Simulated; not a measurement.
Clamped-ion strain scan in Te2W

Level of theory: DFT PBEsol, scalar-relativistic, plane waves, PAW. Settings: plane waves to 350 eV, k-mesh 6×6×1 (Γ-centred), Gaussian smearing 0.05 eV. The mesh is coarse. Spin–orbit coupling is left out, which matters for the heavy elements here. The cutoff lies under the one recommended for these potentials. No spin polarisation. Energies are free energies at this smearing, counted from the undisturbed cell; pressure is positive in compression.

The starting cell (as given, not relaxed at this level; it stands at -1.0 GPa; this form isn't the usual structure):

```xyz
3
Lattice="3.5606 0.0000 0.0000 -1.7803 3.0836 0.0000 0.0000 0.0000 17.3824" Properties=species:S:1:pos:R:3 pbc="T T T"
Te    0.0000    2.0557   15.5891
Te    0.0000    2.0557    1.7933
W    -1.7803    3.0836    0.0000
```

The cell holds layers and no dispersion correction was added, so their binding is poorly described.

The cell is strained by ε times the Voigt pattern (1, 1, 0, 0, 0, 0) (xx, yy, zz, yz, xz, xy; engineering shear) with fractional coordinates fixed.

```csv
ε,ΔE (meV/atom),"stress summed along the pattern (GPa, tension positive)",pressure (GPa),gap on the mesh (eV)
-0.0400,?,-5.30,?,1.39
-0.0300,1.0,-3.04,1.6,1.28
-0.0200,-6.6,-0.99,0.7,1.19
-0.0100,-6.8,0.87,-0.2,1.10
0.0000,0.0,2.55,-1.0,1.01
0.0100,13.3,4.07,-1.7,0.94
0.0200,32.4,?,-2.3,?
0.0300,57.1,6.67,-2.9,0.81
0.0350,71.4,7.24,-3.1,0.78
0.0400,?,?,-3.4,0.75
```

Problem. Give the withheld values.

Solution. ΔE (meV/atom) at ε = -0.0400: 17.0; pressure (GPa) at ε = -0.0400: 2.6; stress summed along the pattern (GPa, tension positive) at ε = 0.0200: 5.43; gap on the mesh (eV) at ε = 0.0200: 0.87; ΔE (meV/atom) at ε = 0.0400: 86.9; stress summed along the pattern (GPa, tension positive) at ε = 0.0400: 7.79.

Cost: 10 runs of about 0.87 core-minutes in all, on Intel Xeon Processor @ 2.50GHz (Skylake/Cascade Lake) (shared hosts).